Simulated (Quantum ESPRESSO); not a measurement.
## CdO (Monteponite) under changes of volume

One of the cells (12.970 Å³/atom); the others are scaled copies at fixed shape and fractional positions:

```
CELL_PARAMETERS angstrom
0.00000 2.34950 2.34950
2.34950 0.00000 2.34950
2.34950 2.34950 0.00000
ATOMIC_POSITIONS crystal
Cd 0.00000 0.00000 0.00000
O 0.50000 0.50000 0.50000
```

- Program: Quantum ESPRESSO 7.5
- Functional: LDA
- Potentials or basis: GBRV 1.5 LDA
- Cutoff: 612 eV
- Density cutoff: 4898 eV
- k mesh: 10 × 10 × 10
- Occupations: fermi-dirac, width 0.05 eV
- Spin: no spin polarisation

```csv
volume (Å³/atom),energy over the lowest point (meV/atom),pressure (GPa)
12.191,5.48,5.2
12.451,0.00,1.4
12.710,0.17,-1.9
12.970,?,?
13.229,15.26,-7.4
13.488,29.04,-9.8
13.748,46.30,-11.8
```

Q: What does the run at 12.970 Å³/atom give?

A: Energy over the lowest point 5.47 meV/atom; pressure -4.8 GPa.

Worked out: A Birch-Murnaghan fit of order 3 (a polynomial in V^(-2/3)) to the other rows has its minimum at 12.57 Å³/atom with B0 = V·E''(V) = 162 GPa and B' = 4.9. It gives 5.50 meV/atom at 12.970 Å³/atom, against the run's 5.47, and -dE/dV = -4.7 GPa, against -4.8.

Energies are extrapolated to zero smearing.

Run times: 7 timed runs behind this (LDA single point; inputs of 2 atoms) took 11 to 13 s of wall time each (median 12 s), on one thread of Arm Neoverse V2. Launch command: `OMP_NUM_THREADS=1 pw.x -in pw.in > pw.out`. The hosts were shared with other jobs.
